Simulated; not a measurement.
Crystal: GdSi2Rh2.

```
CELL_PARAMETERS angstrom
-2.02712 2.02712 5.00637
2.02712 -2.02712 5.00637
2.02712 2.02712 -5.00637
ATOMIC_POSITIONS crystal
Gd 0.00000 0.00000 0.00000
Rh 0.25000 0.75000 0.50000
Rh 0.75000 0.25000 0.50000
Si 0.37687 0.37687 0.00000
Si 0.62313 0.62313 0.00000
```

The cell is a database's computed one.

- Program: an electronic-structure code
- Task: relaxation of cell and atoms
- Functional: PBE
- Dispersion: D3(BJ)
- Potentials or basis: built-in PAW
- Cutoff: 420 eV (not typed: the program's choice for these potentials)
- k mesh: 9 × 9 × 9
- Occupations: fermi-dirac, width 0.05 eV
- Spin: collinear spin, ferromagnetic start
- Starting moments: [7.0, 0.6, 0.6, 0.0, 0.0] μB

At the start: volume 16.46 Å³/atom.

Problem. Where does the relaxation end?

Solution. It ends after 5 steps and the volume is 16.11 Å³/atom (-2.1 %); space group I4/mmm (No. 139, to 0.05 Å); moment 7.13 μB per cell.

The path:
```tsv
step	energy change (eV)	largest force (eV/Å)	volume (Å³)
1	0.0000	0.1610	82.29
2	-0.0173	0.0204	80.08
3	-0.0202	0.0467	80.56
4	-0.0203	0.0000	80.56
5	-0.0196	0.0003	80.56
```

Final structure:
```
Gd Rh Si
1.0
    -2.01321    2.01321    4.96899
     2.01321   -2.01321    4.96899
     2.01321    2.01321   -4.96899
Gd Rh Si
1 2 2
Direct
  0.00000 0.00000 0.00000
  0.25000 0.75000 0.50000
  0.75000 0.25000 0.50000
  0.37846 0.37846 0.00000
  0.62154 0.62154 0.00000
```

Caveat: the plane-wave basis is chosen anew once the cell has moved, so the energies of steps on either side of that aren't comparable; without U or exact exchange the f levels are misplaced, which can close gaps and shift moments and volumes.

The PBE+D3(BJ) cell relaxation behind this (5 atoms in its input) took 49 s of wall time on 2 threads of Intel Xeon 6975P-C (Granite Rapids), with a peak memory of 0.69 GiB. The command was `dft run input.yaml --threads 2 --pin off --max-ram 5632MiB --backend cpu --events-out ev --progress --plain --runs-dir out`. The host was shared, and the program was a development build.
